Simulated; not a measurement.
# What U does to NiCl2 (R-3m)

```yaml
crystal:
  lattice:
    - [1.77150, 1.02278, 5.77833]
    - [-1.77150, 1.02278, 5.77833]
    - [0.00000, -2.04555, 5.77833]
  atoms:
    - { symbol: Ni, position: [0.00000, 0.00000, 0.00000] }
    - { symbol: Cl, position: [0.25000, 0.25000, 0.25000] }
    - { symbol: Cl, position: [0.75000, 0.75000, 0.75000] }
```

The source of the geometry is a structure as deposited in COD (the entry's cell lengths or inner coordinates differ somewhat from later room-temperature determinations); atoms and cell stay fixed.

Common settings: PBE, 11×11×11 k mesh, Fermi–Dirac smearing of 0.08 eV. PAW means the program on its default frozen-core files; LAPW is all-electron LAPW. Site moments are integrated in spheres about the atoms, whose radii differ between the methods. Start moments of the first PAW run (μB): Ni1 1.5.

U is Dudarev's effective value on Löwdin-orthogonalised free-atom orbitals with fully localised double counting, unless a row says otherwise (a row with U and J takes Liechtenstein's form); the search for lower states is left at its default. Gaps are Kohn–Sham gaps on the k mesh over both spins.

Without U, PAW counts the shell on its file's own orbitals, so that entry can be offset from the others.

```tsv
run	largest site moment PAW (μB)	largest site moment LAPW (μB)	gap PAW (eV)	gap LAPW (eV)	Ni d electrons PAW	electrons LAPW	P PAW (GPa)	P LAPW (GPa)
no U	1.51	1.51	1.14	1.17	8.51	8.48	-4.7	-4.7
U = 3 eV on Ni d	1.61	1.62	2.00	2.03	8.39	8.39	-3.7	-3.7
U = 6 eV on Ni d	1.72	1.73	2.83	2.86	8.29	8.28	-2.6	-2.6
U = 8 eV on Ni d	1.78	–	?	–	8.22	–	?	–
U = 6 eV on Ni d, around-mean-field double counting	1.78	1.80	3.19	3.23	8.22	8.21	-2.1	-2.0
```

Fill in "P PAW (GPa)" for the row "U = 8 eV on Ni d".

-1.8.

Fill in "gap PAW (eV)" for the row "U = 8 eV on Ni d".

3.48.

How does the PAW gap respond to U?

From U = 0 to 8 eV it goes from 1.14 to 3.48 eV, a mean slope of 0.29, by way of 1.14, 2.00, 2.83, 3.48 eV. A slope near one would mean that both band edges belong to the corrected shell, and a slope near zero that neither does.

Give the eigenvalues of the occupation matrix of Ni1 d for «U = 6 eV on Ni d» by LAPW.

Majority spin: 1.00, 1.00, 1.00, 1.00, 1.00. Minority spin: 0.15, 0.15, 1.00, 1.00, 1.00.

None of this fixes the real material's magnetic order: only patterns that fit the cell were computed, at zero temperature, with a functional that can overstate moments.

Time and hardware: 9 timed runs behind this (inputs of 3 atoms) took 9.4 s to 2.7 min of wall time each (median 53 s), on 2 threads of Intel Xeon Gold 6455B (Sapphire Rapids). Launch command: `dft run input.yaml --threads 2 --pin off --max-ram 6144MiB --backend cpu --events-out ev --progress --plain --runs-dir out`. The hosts were shared, and the program was a development build.
